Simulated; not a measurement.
Space group Pm-3m (No. 221). a = 3.071 Å, b = 3.071 Å, c = 3.071 Å, α = 90.00°, β = 90.00°, γ = 90.00°
```tsv
atom	site	symmetry	x	y	z
Ta	1a	m-3m	0.0000	0.0000	0.0000
Co	1b	m-3m	0.5000	0.5000	0.5000
```

Equation of state of this TaCo structure (not necessarily the ground state), with shape and atoms relaxed at each volume where symmetry leaves them free. It has no gap at any of these volumes. Computed with an electronic-structure code, DFT r2SCAN, scalar-relativistic, plane waves, PAW.

Settings: cutoff 500 eV, Γ-centred mesh 14×14×14 on the computed 2-atom cell, Gaussian smearing of 0.10 eV; collinear spin.

```
V (Å³/atom) E − E(largest V) (meV/atom) P (GPa)
     13.617                         7.27    15.42
     14.051                       -23.10     7.14
     14.486                       -32.63     0.00
     14.920                       -24.07    -6.16
     15.355                         0.00   -11.42
```

Question: Fit a third-order Birch–Murnaghan equation to E(V).

Answer: V0 = 14.49 Å³/atom, B0 = 221 GPa, B0' = 3.9.

The state reached may not be the lowest one. Spin-orbit coupling is left out, which matters for the bands of heavy elements.

Wall time of the runs with 2 atoms in the input, where recorded: r2SCAN single point (4 runs), 27 to 28 s each; r2SCAN cell relaxation, 88 s. They ran on one thread (processor not recorded). This isn't a like-for-like benchmark. The program was a development build.
